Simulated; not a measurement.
**Zone-centre modes in Al₄C₃**

All numbers below come from DFT PBEsol, scalar-relativistic, plane waves, PAW. The runs took a 420 eV cutoff, a Γ-centred 12×12×12 mesh and Gaussian smearing (0.05 eV). No spin polarisation.

The undisturbed cell (relaxed at this level; it needn't be the usual structure):

```
Al C
1.0
     1.66905    0.96363    8.32744
    -1.66905    0.96363    8.32744
     0.00000   -1.92725    8.32744
Al C
4 3
Direct
  0.12993 0.12993 0.12993
  0.87007 0.87007 0.87007
  0.29348 0.29348 0.29348
  0.70652 0.70652 0.70652
  0.21666 0.21666 0.21666
  0.78334 0.78334 0.78334
  0.00000 0.00000 0.00000
```

Harmonic modes by finite displacements of 0.02 Å, without the LO–TO term.

Question: At this geometry, is the structure stable against these modes?

Answer: Yes: no mode is imaginary beyond 10 cm⁻¹, and only the three translations lie near zero.

Question: List the wavenumbers in cm⁻¹.

Answer: 0, 0, 0, 168, 168, 251, 251, 284, 284, 327, 347, 426, 426, 485, 552, 712, 723, 723, 730, 730, 857.

Cost: 1 run of about 6.8 core-minutes, on Arm Neoverse V1 (shared hosts).